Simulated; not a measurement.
Mn: predicting SCF behaviour

Mn is taken as an experimental structure (space group Im-3m), 1 atom in the cell. The computed pressure is over 10 GPa in size, so the cell is far from the computed equilibrium volume (the chosen U may not suit it). Source: COD entry 9008591; it may be a high-temperature, high-pressure or metastable form.

```
Mn
1.0
    -1.54050    1.54050    1.54050
     1.54050   -1.54050    1.54050
     1.54050    1.54050   -1.54050
Mn
1
Direct
  0.00000 0.00000 0.00000
```

Atoms are numbered from 1 in the order listed.

These are results of a development build ahead of 0.2.0, DFT, PBE+U, PAW, plane waves, scalar-relativistic, not measurements.

```
Hubbard term (Dudarev form) : U − J = 6.3 eV on Mn d, on Löwdin-orthonormalised all-electron atomic orbitals
Plane-wave cutoff           : 420 eV
k-point mesh                : 11×11×11 (Γ-centred)
Occupations                 : Fermi–Dirac smearing, 0.1 eV
Valence electrons           : 15
Spin                        : collinear, starting moments Mn1 4.50 μB
```

Site moments are integrals over atomic spheres and don't add up to the total.

The starting density is a sum of atomic densities. β is the mixing step of the charge; the magnetisation has a step of its own, which the program sets unless it is named.

A static U favours moments and orbital order; the result depends on U and need not be the measured state. With one magnetic atom in the cell its copies can only be parallel; orders in a larger cell may lie lower. Only one magnetic start was run, with no search, so the state need not be the lowest. The U is a test value, not one fitted to this metal, and a U on a metal's d shells tends to overstate moments.

Default run: converged in 9 iterations, spin-polarised, site moments Mn1 4.21 μB, total 4.35 μB per cell, no gap on the k-mesh. The search for lower states is off, and runs that name a mixer don't switch to direct minimisation.

Task: Change to cutoff 120 eV (limit 50 iterations). Does it converge, and to what?

Result: Converged in 16 iterations: free energy shifted by +141379 meV/atom, so these numbers say nothing of the material, pressure -74.1 GPa against 36.1, moments Mn1 0.00 μB against Mn1 4.21.

Task: Change to linear mixing, β 0.5, no preconditioner (limit 50 iterations). Does it converge, and to what?

Result: Not converged after 50 iterations. The residual is still falling at the end, but too slowly: by 1.3 decades in 50 iterations (from 6.3e-02 to 3.3e-03 eV); the run has run out of iterations.

Task: Change to Fermi–Dirac width 0.003 eV, no switch to direct minimisation (limit 50 iterations). Does it converge, and to what?

Result: Converged in 9 iterations: free energy shifted by +12.5 meV/atom, zero-width estimate shifted by +1.3 meV/atom.

Task: Rank these settings by the iterations they needed, fewest first.
A. default SCF settings
B. Broyden, β 0.1, history 8, no preconditioner
C. direct minimisation

Result: A (9), B (16), C (19).

Time and hardware: 6 timed runs behind this (1 unconverged or failed) lasted 0.93 to 3.2 s of wall time each (median 1.6 s), on 2 threads of Arm Neoverse V2. Launch command: `dft run input.yaml --threads 2 --pin off --max-ram 5120MiB --backend cpu --events-out ev --progress --plain --runs-dir out`. The hosts were shared with other jobs, which can slow a run.
